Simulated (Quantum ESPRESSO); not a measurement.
CSO: dielectric tensor and Born charges under several settings

```
S O C
1.0
     2.60072   -3.62786    0.00000
     2.60072    3.62786    0.00000
    -0.93099    0.00000    4.14162
S O C
1 1 1
Direct
  0.31168 0.31168 0.99850
  0.78374 0.78374 0.43643
  0.58039 0.58039 0.24835
```

The cell comes from a database or a generator and needn't be the stable form of this composition.

All runs used Quantum ESPRESSO 7.5; potentials GBRV 1.5 PBEsol; given cell; no spin polarisation; cutoff 612 eV; occupations smeared at first, fixed for the response.

| level | k mesh (s: shifted) | ε∞ (diagonal) | Born charge of atom 1 (e) | sum of the Born charges (e) |
| --- | --- | --- | --- | --- |
| PBEsol | 2 × 2 × 2s | 2.36, 1.79, 2.23 | -0.22 | 0.05 |
| PBEsol | 4 × 4 × 4s | 2.38, 1.83, 2.28 | -0.28 | 0.00 |
| PBEsol | 6 × 6 × 6s | 2.38, 1.83, 2.28 | -0.28 | 0.00 |
| PBEsol | 8 × 8 × 8s | ? | ? | ? |

What stands in the row left open?

ε∞ 2.38, 1.83, 2.28; Born charge of atom 1 -0.28 e; sum of the Born charges 0.00 e.

Caveats: some runs use coarse meshes.

Time and hardware: 4 timed runs behind this (inputs of 3 atoms) took 53 s to 11 min of wall time each, on one thread of Intel Xeon 6975P-C (Granite Rapids). The hosts were shared, so the times are rough.
